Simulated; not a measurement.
All numbers below come from DFT PBE, scalar-relativistic, plane waves, PAW. Settings: cutoff 420 eV, Γ-centred meshes spaced at most about 0.3 Å⁻¹, and about 0.25 Å⁻¹ or finer for metals (2π included), Gaussian smearing. Cells run with spin keep no moment; the others have no spin polarisation.

Temperature and zero-point effects are left out.

Two relaxed structures of TaMn2:

A.

```xyz
3
Lattice="1.3626 0.7867 6.3690 -1.3626 0.7867 6.3690 0.0000 -1.5734 6.3690" Properties=species:S:1:pos:R:3 pbc="T T T"
Ta    0.0000    0.0000    0.0000
Mn    0.0000    0.0000   15.0840
Mn    0.0000    0.0000    4.0230
```

B.

```xyz
6
Lattice="4.2498 0.0000 0.0000 0.0000 4.2498 0.0000 0.0000 0.0000 5.1376" Properties=species:S:1:pos:R:3 pbc="T T T"
Ta    2.1249    2.1249    3.8532
Ta    2.1249    2.1249    1.2844
Mn    3.1557    0.0000    0.0000
Mn    1.0942    0.0000    0.0000
Mn    0.0000    3.1557    2.5688
Mn    0.0000    1.0942    2.5688
```

**Question.** Which is lower in energy, and by how much?

**Answer.** A is lower, by 0.47 eV/atom. A has space group R-3m (No. 166), 13.7 Å³/atom and no gap on its mesh; B has space group P4_2/mmc (No. 131), 15.5 Å³/atom and no gap. Counting all near atoms (those within 1.25 times the shortest distance at each site; a plus sign parts nearer from farther groups), A has Ta 12, Mn 3+9 and B has Ta 10, Mn 2. The denser one is the lower, and pressure would at first widen the difference. Even the lower one lies +0.34 eV/atom against the reference forms of the elements (uncorrected), so neither is stable at this level. Both come from invented guesses. The lowest form computed isn't among them: it has the hexagonal Laves (C14) type, space group P6_3/mmc (No. 194), 13.1 Å³/atom, is reached from a Materials Project cell and lies 0.56 eV/atom below the best shown.

These runs have no spin–orbit coupling, which can matter for Ta. Cells relaxed within their symmetry can be saddle points. Some types were kept out of the candidates beforehand, so the set may lack a known form.
